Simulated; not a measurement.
## Ta₂O₅ — ¹⁷O NMR of the central transition

Cell: a COD entry, its atoms then relaxed with PBE in this cell.

```cif
data_Ta2O5
_symmetry_space_group_name_H-M 'Pccm'
_symmetry_Int_Tables_number 49
_cell_length_a 3.6770
_cell_length_b 6.2170
_cell_length_c 7.7940
_cell_angle_alpha 90.000
_cell_angle_beta 90.000
_cell_angle_gamma 90.000
loop_
_atom_site_label
_atom_site_type_symbol
_atom_site_symmetry_multiplicity
_atom_site_Wyckoff_symbol
_atom_site_fract_x
_atom_site_fract_y
_atom_site_fract_z
Ta1 Ta 2 b 0.5000 0.5000 0.5000
Ta3 Ta 2 a 0.0000 0.0000 0.5000
O5 O 4 q 0.9986 0.6780 0.5000
O9 O 2 h 0.5000 0.5000 0.7500
O11 O 2 d 0.5000 0.0000 0.5000
O13 O 2 e 0.0000 0.0000 0.7500
```

One atom of each set is listed.

Computed with an electronic-structure code: DFT, PBE, plane waves and PAW (field gradients read without the response of the frozen cores, which leaves them typically 4 to 6 % off), scalar-relativistic, 420 eV cutoff, Γ-centred 6×4×3 k-points, Fermi–Dirac smearing 0.02 eV.

¹⁷O has I = 5/2 and Q = -25.58 mb (Pyykkö 2018); at 23.5 T its Larmor frequency is ν₀ = 135.7 MHz. Only the quadrupole interaction is simulated: positions count from each site's isotropic chemical shift, and J coupling is left out, as are shift anisotropy and dipolar coupling, which fast spinning averages.

Simulated pattern of one O site (fast magic-angle spinning, Gaussian broadening 0.09 kHz):

offset (kHz), height and a bar:
```
   -2.218          0 
   -2.152          2 
   -2.086          5 #
   -2.021          6 ##
   -1.955          6 ##
   -1.889          6 ##
   -1.823          6 ##
   -1.757          6 ##
   -1.691          7 ##
   -1.625          7 ##
   -1.560          7 ##
   -1.494          7 ##
   -1.428         11 ###
   -1.362         48 ###############
   -1.296         88 ##########################
   -1.230         66 ####################
   -1.164         52 ################
   -1.099         47 ##############
   -1.033         44 #############
   -0.967         42 #############
   -0.901         41 ############
   -0.835         42 ############
   -0.769         42 #############
   -0.703         44 #############
   -0.637         46 ##############
   -0.572         50 ###############
   -0.506         56 #################
   -0.440         69 #####################
   -0.374        100 ##############################
   -0.308         97 #############################
   -0.242         21 ######
   -0.176          1
```

**Question.** Which |C_Q| and η does the pattern imply?

**Answer.** The pattern spans 1.84 kHz before broadening and its centre of gravity is at -0.853 kHz, which fixes P_Q; the places of the horns and steps fix η. That gives P_Q = 4.39 MHz, |C_Q| = 4.39 MHz and η = 0.03, the values that the calculation gives site O11 (2 Ta at 1.84 Å, angle 180°). The other sites have |C_Q| = 3.99, 1.71, 1.51 MHz. The sign of C_Q can't be read from the pattern.

At this cell the PBE pressure is 8 GPa (principal stresses up to 16 GPa in size), so it isn't the equilibrium cell of PBE. The entry's cell may itself be off. This high-symmetry form of Ta2O5 is unstable when cold, to bending of the straight metal–oxygen–metal chains of this idealised model. The symmetry of the cell holds that distortion back, wholly or in part, and it would change the field gradients, the more the larger the distortion. Without spin–orbit coupling the gradients at and beside Ta can be off by some per cent, at some sites by more. With a gap of 0.3 eV on this mesh, the gradients can still move by some per cent as the k-mesh gets denser.

The relaxation (4 steps) took 38 s of wall time (38 s of CPU time) and 0.6 GiB at its peak, on 1 thread of Intel Xeon Platinum 8488C (Sapphire Rapids) (x86_64; 16 cores open to the job, memory cap 3.0 GiB, no GPU), a shared host with a load of 0.2 a core.
